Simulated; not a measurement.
A calculation with the unnamed code. Plane-wave DFT: an element X is put into a periodic supercell of the crystal below and the atoms relax. X is one of the candidates, and is told by the neutral defect's formation energy over the elements (uncorrected), its moments where the run had spin, and its relaxed neighbours, eight at most.

```
cell
1.0
     3.9725    0.0000    0.0000
     0.0000    2.8904    2.9154
     0.0000   -2.8904    2.9154
Ba Ti O
1 1 3
Direct
  0.0000 0.0083 0.0083
  0.5000 0.5245 0.5245
  0.5000 0.9732 0.4899
  0.5000 0.4899 0.9732
  0.0000 0.4841 0.4841
```

host atoms in supercell: 60
functional: PBE
wave cutoff: 420 eV
k mesh: 2, 2, 2
k shift: 0, 0, 0 mesh steps
gaussian smearing: 0.02 eV
start displacement: 0 angstrom
electrons started on: no chosen atoms
candidate elements: C, Mg, Mn, Cu, Se, Pb
found formation energy: 6.035 eV
found largest move from host sites: 0.888 angstrom

```tsv
supercell vector	supercell times a (host cell vectors)	supercell times b (host cell vectors)	supercell times c (host cell vectors)
A	-2	1	1
B	-2	-1	-1
C	-1	-1	2
```

```json
{"change element": "X", "change kind": "on Ti", "change place a (host cell vectors)": "-2.5", "change place b (host cell vectors)": "-0.4755", "change place c (host cell vectors)": "1.5245"}
```

| found neighbour element | found neighbour distance (angstrom) |
| --- | --- |
| O | 1.296 |
| O | 1.296 |
| O | 1.304 |
| Ba | 2.782 |
| O | 2.989 |

Question: Which element is X?

Answer: C.

Caveats: the atoms kept the symmetry of the start, so a distorted state could lie lower; the supercell is small.

Time and hardware: 4 timed runs behind this (inputs of 5 to 60 atoms) took 7.9 s to 9.2 min of wall time each, on 8 threads of Arm Neoverse N1. Among them: PBE single point (60 atoms), 24 s; PBE cell relaxation (5 atoms), 26 s; PBE relaxation (60 atoms), 9.2 min. Launch command: `dft run input.yaml --threads 8 --pin off --max-ram 16384MiB --backend cpu --events-out ev --progress --plain --runs-dir out`. Each time covers all that its run computed. The machines were shared with other jobs. The program was a development build.
